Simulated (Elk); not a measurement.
**Cu: equation of state with LDA**

The system is Cu.

```xyz
1
Lattice="-1.4428 1.4428 1.3761 1.4428 -1.4428 1.3761 1.4428 1.4428 -1.3761" Properties=species:S:1:pos:R:3 pbc="T T T"
Cu    0.0000    0.0000    0.0000
```

This isn't the form of Cu at room conditions, which is fcc.

```yaml
Program: Elk 11.2.3 (patched build)
Task: equation of state
Functional: LDA
Potentials_or_basis: APW+lo converged
rgkmax: 10
k_mesh: 13 × 13 × 13
Occupations: fermi-dirac, width 0.05 eV
Spin: no spin polarisation
Muffin-tin_radii: Cu 2.17 bohr
gmaxvr: 20
lmaxapw: 10
lmaxo: 10
nrmtscf: 1.5
nxlo: 2
lorbcnd: yes
nempty: 8
epspot: 1e-06
epsengy: 1e-05
maxscl: 120
tforce: yes
```

```json
{"Equilibrium volume": "10.93 Å³/atom", "Bulk modulus at fixed shape and positions": "186 GPa", "Pressure derivative of the bulk modulus": "5.1"}
```

Energy against volume, from the lowest point:
| volume (Å³/atom) | energy (meV/atom) |
| --- | --- |
| 10.771 | 1.05 |
| 11.000 | 0.00 |
| 11.229 | 4.32 |
| 11.458 | 13.36 |
| 11.687 | 26.55 |
| 11.916 | 43.43 |
| 12.146 | 63.47 |

All runs of the series together: 6.3 min on 2 threads of Arm Neoverse V2, on a shared host.

Caveat: the cell was scaled at fixed shape and fractional positions, which overstates the stiffness of a crystal with free parameters, most of all of layers and chains.
